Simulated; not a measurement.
MnAu:

```
Au Mn
1.0
     3.20776    0.00000    0.00000
     0.00000    3.20776    0.00000
     0.00000    0.00000    3.20776
Au Mn
1 1
Cartesian
  0.0000 0.0000 0.0000
  1.6039 1.6039 1.6039
```

The cell comes from a database or a generator and needn't be the stable form of this composition.

Base run:

* Program: an electronic-structure code
* Functional: PBE
* Potentials or basis: built-in PAW
* Cutoff: 420 eV (not typed: the program's choice for these potentials)
* k mesh: 7 × 7 × 7
* Occupations: fermi-dirac, width 0.05 eV
* Spin: collinear spin, ferromagnetic start
* Starting moments: [0.0, 8.0] μB
* Fixed moment: 8 μB

Its results: pressure 57.7 GPa; site moments Au +1.45; Mn +5.12 μB.

**Question.** The run is repeated on the same cell with these changes: fixed moment from 8 μB to 1 μB; moments at the start from [0.0, 8.0] to [0.0, 1.0]. What comes out?

**Answer.** Pressure -15.7 GPa; site moments Au -0.06; Mn +1.10 μB.

Caveats: the total moment is fixed, so each spin has its own Fermi level; the thresholds are loose for stress; the pressure on the cell as given is tens of GPa (some runs).

Two timed runs behind this (PBE single point; inputs of 2 atoms) took 1.7 s of wall time each, on 2 threads of Arm Neoverse V1. Launch command: `dft run input.yaml --threads 2 --pin off --max-ram 5632MiB --backend cpu --events-out ev --progress --plain --runs-dir out`. The hosts were shared, and the program was a development build.
